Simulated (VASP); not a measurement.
# SiO2 (P3_121) in VASP: a series of runs

The runs below take SiO2 through equation of state, with PBE+D3(BJ).

Program: VASP 6.6.1. These are calculated values, not measurements. Logs are shortened: lines on timing, memory, paths and dates and some standing lists are left out, and cuts for length are marked.

## (1) The structure

Symmetry: P3_121, No. 152, trigonal system. The conventional cell has a = 4.912 Å, b = 4.912 Å, c = 5.418 Å, α = 90.00°, β = 90.00°, γ = 120.00°. Si (site symmetry 2) has 4 O at 1.62 to 1.63 Å as nearest neighbours. O (site symmetry 1) has 2 Si at 1.62 to 1.63 Å as nearest neighbours.

The cell comes from a database or a generator and needn't be the stable form of this composition.

## (2) Equation of state, PBE+D3(BJ), 12.07 Å³/atom (a relaxed cell with its volume scaled by 0.96)

File INCAR:

```
SYSTEM = SiO2
PREC = Accurate
ENCUT = 520
EDIFF = 1E-7
ISMEAR = 0
SIGMA = 0.02
LREAL = .False.
LASPH = .True.
NELM = 80
ALGO = Normal
ISIF = 2
LWAVE = .False.
LCHARG = .False.
GGA = PE
IVDW = 12
KPAR = 4
```

File KPOINTS:

```
Automatic mesh
0
Gamma
  6 6 4
  0 0 0
```

File POSCAR:

```
SiO2                                    
1.0
    4.8454253547      0.0000000000     -0.0000000000
   -2.4227126774      4.1962614493      0.0000000000
   -0.0000000000      0.0000000000      5.3445914312
  Si              O             
     3     6
Direct
     0.4655178455414224    0.0000000000000001    0.3333333332999970
     0.0000000000000000    0.4655178455414223    0.6666666667000030
     0.5344821544585775    0.5344821544585776    0.0000000000000000
     0.8645579636715284    0.5898121426486821    0.8873124026114867
     0.7252541789771535    0.1354420363284709    0.5539790692114808
     0.4101878573513182    0.2747458210228468    0.2206457359114837
     0.1354420363284717    0.7252541789771535    0.4460209307885193
     0.5898121426486819    0.8645579636715286    0.1126875973885133
     0.2747458210228463    0.4101878573513174    0.7793542640885163
```

Potentials or basis: VASP PAW PBE potentials, release 64 (Si, O).

Launch:

```bash
> cat potpaw_PBE.64/Si/POTCAR potpaw_PBE.64/O/POTCAR > POTCAR
> mpirun -np 4 vasp_std > vasp.out
```

OUTCAR:

```text
SYSTEM = SiO2
   PREC = Accurate
   ENCUT = 520
   EDIFF = 1E-7
   ISMEAR = 0
   LREAL = .False.
   LASPH = .True.
   NELM = 80
   ISIF = 2
   GGA = PE
   IVDW = 12
 IVDW          = 12

 ion  position               nearest neighbor table
   1  0.466  0.000  0.333-   6 1.60   7 1.60   5 1.61   8 1.61   3 3.02   3 3.02   2 3.02   2 3.02

   2  0.000  0.466  0.667-   9 1.60   5 1.60   7 1.61   4 1.61   3 3.02   3 3.02   1 3.02   1 3.02

   3  0.534  0.534  0.000-   4 1.60   8 1.60   9 1.61   6 1.61   2 3.02   2 3.02   1 3.02   1 3.02

   4  0.865  0.590  0.887-   3 1.60   2 1.61
   5  0.725  0.135  0.554-   2 1.60   1 1.61
   6  0.410  0.275  0.221-   1 1.60   3 1.61
   7  0.135  0.725  0.446-   1 1.60   2 1.61
   8  0.590  0.865  0.113-   3 1.60   1 1.61
   9  0.275  0.410  0.779-   2 1.60   3 1.61

  LATTYP: Found a hexagonal cell.
 ALAT       =     4.8454253547
 C/A-ratio  =     1.1030180098

  Lattice vectors:

 A1 = (   4.8454253547,   0.0000000000,   0.0000000000)
 A2 = (  -2.4227126774,   4.1962614493,   0.0000000000)
 A3 = (   0.0000000000,   0.0000000000,   5.3445914312)

Analysis of symmetry for initial positions (statically):
=====================================================================
 Subroutine PRICEL returns:
 Original cell was already a primitive cell.

 Routine SETGRP: Setting up the symmetry group for a
 hexagonal supercell.

 Subroutine GETGRP returns: Found  6 space group operations
 (whereof  2 operations were pure point group operations)
 out of a pool of 24 trial point group operations.

The static configuration has the point symmetry C_2 .
 The point group associated with its full space group is D_3 .

Analysis of symmetry for dynamics (positions and initial velocities):
=====================================================================
 Subroutine PRICEL returns:
 Original cell was already a primitive cell.

 Routine SETGRP: Setting up the symmetry group for a
 hexagonal supercell.

 Subroutine GETGRP returns: Found  6 space group operations
 (whereof  2 operations were pure point group operations)
 out of a pool of 24 trial point group operations.

The dynamic configuration has the point symmetry C_2 .
 The point group associated with its full space group is D_3 .

 Subroutine INISYM returns: Found  6 space group operations
 (whereof  2 operations are pure point group operations),
 and found     1 'primitive' translations

----------------------------------------------------------------------------------------

                                     Primitive cell

  volume of cell :     108.6698

  direct lattice vectors                    reciprocal lattice vectors
     4.845425355  0.000000000  0.000000000     0.206380230  0.119153681  0.000000000
    -2.422712677  4.196261449  0.000000000     0.000000000  0.238307363  0.000000000
     0.000000000  0.000000000  5.344591431     0.000000000  0.000000000  0.187105041

  length of vectors
     4.845425355  4.845425355  5.344591431     0.238307363  0.238307363  0.187105041

  position of ions in fractional coordinates (direct lattice)
     0.465517846  0.000000000  0.333333333
     0.000000000  0.465517846  0.666666667
     0.534482154  0.534482154  0.000000000
     0.864557964  0.589812143  0.887312403
     0.725254179  0.135442036  0.553979069
     0.410187857  0.274745821  0.220645736
     0.135442036  0.725254179  0.446020931
     0.589812143  0.864557964  0.112687597
     0.274745821  0.410187857  0.779354264

  ion indices of the primitive-cell ions
   primitive index   ion index
                 1           1
                 2           2
                 3           3
                 4           4
                 5           5
                 6           6
                 7           7
                 8           8
                 9           9

----------------------------------------------------------------------------------------

 KPOINTS: Automatic mesh

Automatic generation of k-mesh.
 Grid dimensions read from file:
 generate k-points for:    6    6    4

 Generating k-lattice:

  Cartesian coordinates                     Fractional coordinates (reciprocal lattice)
     0.034396705  0.019858947  0.000000000     0.166666667 -0.000000000  0.000000000
     0.000000000  0.039717894  0.000000000     0.000000000  0.166666667  0.000000000
     0.000000000  0.000000000  0.046776260     0.000000000  0.000000000  0.250000000

  Length of vectors
     0.039717894  0.039717894  0.046776260

  Shift w.r.t. Gamma in fractional coordinates (k-lattice)
     0.000000000  0.000000000  0.000000000

 Subroutine IBZKPT returns following result:
 ===========================================

 Found     24 irreducible k-points:

 Following reciprocal coordinates:
            Coordinates               Weight
  0.000000  0.000000  0.000000      1.000000
  0.166667  0.000000  0.000000      6.000000
  0.333333  0.000000  0.000000      6.000000
  0.500000  0.000000  0.000000      3.000000
  0.166667  0.166667  0.000000      6.000000
  0.333333  0.166667  0.000000     12.000000
[... 16 lines left out ...]
  0.333333  0.166667  0.500000     12.000000
  0.333333  0.333333  0.500000      2.000000
   k-points           NKPTS =     24   k-points in BZ     NKDIM =     24   number of bands    NBANDS=     29
   number of dos      NEDOS =    301   number of ions     NIONS =      9
   total plane-waves  NPLWV =  51840
   dimension x,y,z NGX =    36 NGY =   36 NGZ =   40
   dimension x,y,z NGXF=    72 NGYF=   72 NGZF=   80
   ions per type =               3   6
   NGX,Y,Z   is equivalent  to a cutoff of  12.35, 12.35, 12.44 a.u.
   NGXF,Y,Z  is equivalent  to a cutoff of  24.70, 24.70, 24.88 a.u.
 SYSTEM =  SiO2
   PREC   = accura    normal or accurate (medium, high low for compatibility)
   ISTART =      0    job   : 0-new  1-cont  2-samecut
   ICHARG =      2    charge: 1-file 2-atom 10-const
   ISPIN  =      1    spin polarized calculation?
   LNONCOLLINEAR =      F non collinear calculations
   LSORBIT =      F    spin-orbit coupling
   LASPH  =      T    aspherical Exc in radial PAW
   ENCUT  =  520.0 eV  38.22 Ry    6.18 a.u.   9.01  9.01  9.94*2*pi/ulx,y,z
   NELM   =     80;   NELMIN=  2; NELMDL= -5     # of ELM steps
   EDIFF  = 0.1E-06   stopping-criterion for ELM
   LREAL  =      F    real-space projection
   EDIFFG = 0.1E-05   stopping-criterion for IOM
   NSW    =      0    number of steps for IOM
   IBRION =     -1    ionic relax: 0-MD 1-quasi-New 2-CG
   NFREE  =      0    steps in history (QN), initial steepest desc. (CG)
   ISIF   =      2    stress and relaxation
   ISYM   =      2    0-nonsym 1-usesym 2-fastsym
   POTIM  = 0.5000    time-step for ionic-motion
   TEBEG  =    0.0;   TEEND  =   0.0 temperature during run
   PSTRESS=    0.0 pullay stress
   NELECT =      48.0000    total number of electrons
   NUPDOWN=      -1.0000    fix difference up-down
   EMIN   =  10.00;   EMAX   =-10.00  energy-range for DOS
   EFERMI =   0.00;   METHOD = LEGACY
   ISMEAR =     0;   SIGMA  =   0.02  broadening in eV -4-tet -1-fermi 0-gaus
   EFERMI_NEDOS =   21; number of points for ismear=-14 and -15
   IALGO  =     38    algorithm
   IMIX   =      4    mixing-type and parameters
     AMIX     =   0.40;   BMIX     =  1.00
     AMIX_MAG =   1.60;   BMIX_MAG =  1.00
  volume/ion in A,a.u.               =      12.07        81.48
  Fermi-wavevector in a.u.,A,eV,Ry     =   1.246768  2.356050 21.149305  1.554430
  Thomas-Fermi vector in A             =   2.380930
   LORBIT       =      0    0 simple, 1 ext, 2 COOP (PROOUT), +10 PAW based schemes
   GGA     = PE    functional components
   LHFCALC =     F    Hartree Fock is set to
   AEXX    =    0.0000 exact exchange contribution
   IVDW    =    12    specifies the selected vdW correction
   LEPSILON=     F    determine dielectric tensor
   LRPA    =     F    only Hartree local field effects (RPA)
 non-spin polarized calculation
 Gauss-broadening in eV      SIGMA  =   0.02
  energy-cutoff  :      520.00
  volume of cell :      108.67
 maximum number of plane-waves:      2955
   NGX = 17   NGY = 17   NGZ = 19

 number of electron      47.9999994 magnetization

 Free energy of the ion-electron system (eV)
  ---------------------------------------------------
  ext. energy  EPLUGINS =         0.00000000
  ---------------------------------------------------
  free energy    TOTEN  =       -70.89316549 eV

  energy without entropy =      -70.89316549  energy(sigma->0) =      -70.89316549

 E-fermi :   1.5330     XC(G=0):  -9.4269

 val. band max:        1.4166238065   @ k =   0.3333   0.3333   0.0000
 cond. band min:       7.5786501450   @ k =   0.0000   0.0000   0.0000
 fundamental gap:      6.1620263385
 Fermi energy:         1.5330133059

 k-point     1 :       0.0000    0.0000    0.0000
  band No.  band energies     occupation
      1     -18.1275      2.00000
      2     -16.5407      2.00000
      3     -16.5407      2.00000
      4     -15.8540      2.00000
      5     -15.8540      2.00000
      6     -15.8502      2.00000
[... 21 lines left out ...]
     28      11.4817      0.00000
     29      11.4817      0.00000

 k-point     2 :       0.1667    0.0000    0.0000
  band No.  band energies     occupation
      1     -18.0413      2.00000
      2     -16.6314      2.00000
      3     -16.5286      2.00000
      4     -15.9009      2.00000
      5     -15.8719      2.00000
      6     -15.8408      2.00000
[... 21 lines left out ...]
     28      11.4360      0.00000
     29      11.5871      0.00000

 k-point     3 :       0.3333    0.0000    0.0000
  band No.  band energies     occupation
      1     -17.8095      2.00000
      2     -16.8932      2.00000
      3     -16.5027      2.00000
      4     -15.9417      2.00000
      5     -15.8990      2.00000
      6     -15.8608      2.00000
[... 638 lines left out ...]
      5     -15.9076      2.00000
      6     -15.8941      2.00000
[... 21 lines left out ...]
     28      11.5069      0.00000
     29      11.8761      0.00000

 k-point    24 :       0.3333    0.3333    0.5000
  band No.  band energies     occupation
      1     -17.4952      2.00000
      2     -16.8562      2.00000
      3     -16.8562      2.00000
      4     -15.9764      2.00000
      5     -15.9187      2.00000
      6     -15.9187      2.00000
[... 21 lines left out ...]
     28      11.6749      0.00000
     29      11.6758      0.00000

------------------------ aborting loop because EDIFF is reached ----------------------------------------

 Edisp (eV)   -1.34815

 E8    (eV) :    -0.4588

  FORCE on cell =-STRESS in cart. coord.  units (eV):
  Direction    XX          YY          ZZ          XY          YZ          ZX
  --------------------------------------------------------------------------------------
  -------------------------------------------------------------------------------------
  Total       5.86167     5.86167     6.01106    -0.00000    -0.00000     0.00000
  in kB      86.42170    86.42170    88.62420    -0.00000    -0.00000     0.00000
  external pressure =       87.16 kB  Pullay stress =        0.00 kB

 VOLUME and BASIS-vectors are now :
 -----------------------------------------------------------------------------
  energy-cutoff  :      520.00
  volume of cell :      108.67
      direct lattice vectors                 reciprocal lattice vectors
     4.845425355  0.000000000  0.000000000     0.206380230  0.119153681  0.000000000
    -2.422712677  4.196261449  0.000000000     0.000000000  0.238307363  0.000000000
     0.000000000  0.000000000  5.344591431     0.000000000  0.000000000  0.187105041

 POSITION                                       TOTAL-FORCE (eV/Angst)
 -----------------------------------------------------------------------------------
      2.25563      0.00000      1.78153        -0.024389     -0.000000      0.000000
     -1.12782      1.95343      3.56306         0.012195     -0.021122      0.000000
      1.29490      2.24283      0.00000         0.012195      0.021122      0.000000
      2.76021      2.47501      4.74232         0.260911      0.337406      0.247178
      3.18603      0.56835      2.96079         0.161747     -0.394659      0.247178
      1.32190      1.15291      1.17926        -0.422658      0.057253      0.247178
     -1.10081      3.04336      2.38380        -0.422658     -0.057253     -0.247178
      0.76332      3.62791      0.60227         0.161747      0.394659     -0.247178
      0.33749      1.72126      4.16533         0.260911     -0.337406     -0.247178
 -----------------------------------------------------------------------------------
    total drift:                               -0.000038     -0.000067     -0.000000

  FREE ENERGIE OF THE ION-ELECTRON SYSTEM (eV)
  ---------------------------------------------------
  free  energy   TOTEN  =       -72.2413169408 eV

  energy  without entropy=      -72.2413169408  energy(sigma->0) =      -72.24131694
```

Run time: 19 s. Hardware: 4 MPI ranks of Intel Xeon Platinum 8259CL at 2.50GHz (Skylake/Cascade Lake), shared host; peak memory 0.25 GiB.

What came out:

| Property | Result |
| --- | --- |
| Free energy | -72.2413 eV |
| Pressure | 8.7 GPa |
| Largest force | 0.493 eV/Å |
| Band gap on the k mesh | 6.16 eV, indirect (least direct gap 6.46 eV) |
| Dispersion energy per atom | -0.150 eV |

## (3) Equation of state, PBE+D3(BJ), 12.33 Å³/atom (a relaxed cell with its volume scaled by 0.98)

INCAR is that of step 2.

KPOINTS is that of step 2.

POSCAR: that of step 2 with these lines changed.

```diff
@@ -2,5 +2,5 @@
 1.0
-    4.8454253547      0.0000000000     -0.0000000000
-   -2.4227126774      4.1962614493      0.0000000000
-   -0.0000000000      0.0000000000      5.3445914312
+    4.8788431373      0.0000000000     -0.0000000000
+   -2.4394215687      4.2252020980      0.0000000000
+   -0.0000000000      0.0000000000      5.3814518472
   Si              O
```

Potentials or basis: VASP PAW PBE potentials, release 64 (Si, O).

Launch:

```bash
> cat potpaw_PBE.64/Si/POTCAR potpaw_PBE.64/O/POTCAR > POTCAR
> mpirun -np 4 vasp_std > vasp.out
```

Wall time 17 s (4 MPI ranks of Intel Xeon Platinum 8259CL at 2.50GHz (Skylake/Cascade Lake), shared host); peak memory 0.25 GiB.

The run converged. Its results:

- Free energy: -72.3360 eV
- Pressure: 4.3 GPa
- Largest force: 0.238 eV/Å
- Band gap on the k mesh: 6.00 eV, indirect (least direct gap 6.29 eV)
- Dispersion energy per atom: -0.146 eV

## (4) Equation of state, PBE+D3(BJ), 12.58 Å³/atom

INCAR is that of step 3.

KPOINTS is that of step 3.

POSCAR: that of step 3 with these lines changed.

```diff
@@ -2,5 +2,5 @@
 1.0
-    4.8788431373      0.0000000000     -0.0000000000
-   -2.4394215687      4.2252020980      0.0000000000
-   -0.0000000000      0.0000000000      5.3814518472
+    4.9118092936      0.0000000000     -0.0000000000
+   -2.4559046469      4.2537516268      0.0000000000
+   -0.0000000000      0.0000000000      5.4178141114
   Si              O
```

Launch:

```bash
> cat potpaw_PBE.64/Si/POTCAR potpaw_PBE.64/O/POTCAR > POTCAR
> mpirun -np 4 vasp_std > vasp.out
```

It took 21 s on 4 MPI ranks of Intel Xeon Platinum 8259CL at 2.50GHz (Skylake/Cascade Lake), shared host; peak memory 0.27 GiB.

Results (log left out):

```
Free energy                : -72.3708 eV
Pressure                   : 0.3 GPa
Largest force              : 0.003 eV/Å
Band gap on the k mesh     : 5.84 eV, indirect (least direct gap 6.12 eV)
Dispersion energy per atom : -0.143 eV
```

## (5) Equation of state, PBE+D3(BJ), 12.83 Å³/atom (a relaxed cell with its volume scaled by 1.02)

INCAR is that of step 4.

KPOINTS is that of step 4.

POSCAR: that of step 4 with these lines changed.

```diff
@@ -2,5 +2,5 @@
 1.0
-    4.9118092936      0.0000000000     -0.0000000000
-   -2.4559046469      4.2537516268      0.0000000000
-   -0.0000000000      0.0000000000      5.4178141114
+    4.9443387800      0.0000000000     -0.0000000000
+   -2.4721693900      4.2819229884      0.0000000000
+   -0.0000000000      0.0000000000      5.4536947207
   Si              O
```

Launch:

```bash
> cat potpaw_PBE.64/Si/POTCAR potpaw_PBE.64/O/POTCAR > POTCAR
> mpirun -np 4 vasp_std > vasp.out
```

It took 23 s on 4 MPI ranks of Intel Xeon Platinum 8259CL at 2.50GHz (Skylake/Cascade Lake), shared host; peak memory 0.27 GiB.

It converged, with:

* Free energy: -72.3517 eV
* Pressure: -3.4 GPa
* Largest force: 0.213 eV/Å
* Band gap on the k mesh: 5.68 eV, indirect (least direct gap 5.95 eV)
* Dispersion energy per atom: -0.140 eV

## (6) Equation of state, PBE+D3(BJ), 13.08 Å³/atom (a relaxed cell with its volume scaled by 1.04)

INCAR is that of step 5.

KPOINTS is that of step 5.

POSCAR: that of step 5 with these lines changed.

```diff
@@ -2,5 +2,5 @@
 1.0
-    4.9443387800      0.0000000000     -0.0000000000
-   -2.4721693900      4.2819229884      0.0000000000
-   -0.0000000000      0.0000000000      5.4536947207
+    4.9764457756      0.0000000000     -0.0000000000
+   -2.4882228878      4.3097284623      0.0000000000
+   -0.0000000000      0.0000000000      5.4891093151
   Si              O
```

Potentials or basis: VASP PAW PBE potentials, release 64 (Si, O).

Launch:

```bash
> cat potpaw_PBE.64/Si/POTCAR potpaw_PBE.64/O/POTCAR > POTCAR
> mpirun -np 4 vasp_std > vasp.out
```

Run time: 23 s. Hardware: 4 MPI ranks of Intel Xeon Platinum 8259CL at 2.50GHz (Skylake/Cascade Lake), shared host; peak memory 0.27 GiB.

The run converged. Its results:

- Free energy: -72.2839 eV
- Pressure: -6.6 GPa
- Largest force: 0.412 eV/Å
- Band gap on the k mesh: 5.52 eV, indirect (least direct gap 5.77 eV)
- Dispersion energy per atom: -0.137 eV

## (7) Equation of state, PBE+D3(BJ)

This step only gathers the single runs of the series.

What came out:

| Item | Value |
| --- | --- |
| Equilibrium volume | 12.61 Å³/atom |
| Bulk modulus at fixed shape and positions | 189 GPa |
| Pressure derivative of the bulk modulus | 4.2 (rough: it moves with the points fitted) |

Energy against volume, from the lowest point:
```csv
volume (Å³/atom),energy (meV/atom)
12.074,14.38
12.326,3.86
12.578,0.00
12.829,2.12
13.081,9.65
```

Caveat: the cell was scaled at fixed shape and fractional positions, which overstates the stiffness of a crystal with free parameters, most of all of layers and chains.

## (8) For comparison

An earlier run on the cell as given: functional PBE; potentials or basis VASP PAW PBE potentials, release 64 (Si, O); cutoff 520 eV; k mesh 6 × 6 × 5; occupations fermi-dirac, width 0.05 eV; no spin polarisation.

- Pressure: 5.7 GPa
- Largest force: 0.280 eV/Å
- Band gap on the k mesh: 5.95 eV, indirect (least direct gap 6.25 eV)
